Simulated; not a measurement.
Input and command of a plane-wave DFT calculation:

```yaml
crystal:
  lattice:
    - [2.993, 0.0, 0.0]
    - [0.0, 2.993, 0.0]
    - [0.0, 0.0, 2.993]
  atoms:
    - { symbol: Fe, position: [0.0, 0.0, 0.0], spin: 3.5 }
    - { symbol: Rh, position: [0.5, 0.5, 0.5], spin: 1.11 }
basis:
  ecutwfc: 420
kpoints:
  mp_grid: { grid: [16, 16, 16] }
hamiltonian:
  xc: pbesol
scf:
  occupations: { method: gaussian, width: 0.15 }
output:
  forces: true
  stress: true
  eigenvalues: true
  populations: true
  write_density: true
  write_potential: true
  elf: true
  volumetric_format: npy
magnetization:
  spin_polarized: true
```

```bash
dft run input.yaml --threads 1 --pin off --max-ram 1228MiB --backend cpu --events-out ev --progress --plain --runs-dir out
```

Processor: Arm Neoverse N1, 1 thread, on a host shared with other jobs.

How long does it run, and how much memory does it take?

About 36 s on 1 thread of Arm Neoverse N1, on a shared host, peak memory 0.48 GiB. It solves 23 bands at 165 k points (the mesh reduced by the symmetry that the task leaves, which can be less than the crystal's) with about 515 plane waves, in 11 SCF iterations.
